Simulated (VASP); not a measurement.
A run of VASP 6.6.1 is set up as follows.

INCAR

```
PREC = Accurate ; ENCUT = 600
EDIFF = 1E-7 ; ISMEAR = 0
SIGMA = 0.02 ; LREAL = False
LASPH = True ; NELM = 60
ALGO = Normal ; ISIF = 3
LWAVE = False ; LCHARG = False
METAGGA = R2SCAN ; LMIXTAU = True
IBRION = 2 ; NSW = 60
EDIFFG = -0.02 ; KPAR = 2
```

Contents of KPOINTS:

```
Automatic mesh
0
Gamma
  6 6 6
```

File POSCAR:

```
HfPbO3
1.0
    4.1554810000      0.0000000000      0.0000000000
    0.0000000000      4.1554810000      0.0000000000
    0.0000000000      0.0000000000      4.1554810000
Pb Hf O
1 1 3
Direct
    0.0000000000      0.0000000000      0.0000000000
    0.5000000000      0.5000000000      0.5000000000
    0.5000000000      0.5000000000      0.0000000000
    0.5000000000      0.0000000000      0.5000000000
    0.0000000000      0.5000000000      0.5000000000
```

Potentials or basis: VASP PAW PBE potentials, release 64 (Pb_d, Hf_pv, O).

Run with:

```sh
$ cat potpaw_PBE.64/Pb_d/POTCAR potpaw_PBE.64/Hf_pv/POTCAR potpaw_PBE.64/O/POTCAR > POTCAR
$ mpirun -np 2 vasp_std > vasp.out
```

Task: Predict the relaxed cell.

Result: a = 4.117 Å, b = 4.117 Å, c = 4.117 Å, α = 90.00°, β = 90.00°, γ = 90.00°.

Task: What does it give for the relaxed volume?

Result: 13.96 Å³/atom.

Task: Estimate the space group after relaxing (to 0.05 Å).

Result: Pm-3m (No. 221).

Task: Predict the band gap on the k mesh.

Result: 2.94 eV, direct.

Step by step:
| step | energy change (eV) | largest force (eV/Å) | pressure (GPa) | volume (Å³) |
| --- | --- | --- | --- | --- |
| 1 | 0.0000 | 0.0000 | -4.80 | 71.76 |
| 2 | 0.0201 | 0.0000 | 7.02 | 67.39 |
| 3 | -0.0303 | 0.0000 | 0.02 | 69.79 |

Caveat: the PAW data sets were made with another functional, which shifts forces and pressure a little; spin-orbit coupling is left out, which as a rule narrows the gap of such compounds by several tenths of an eV. A k mesh can miss the band edges.

Timing: the r2SCAN cell relaxation behind this (5 atoms in its input) took 7 min of wall time on 2 MPI ranks of Intel Xeon Platinum 8259CL (Skylake/Cascade Lake). The host was shared with other jobs.
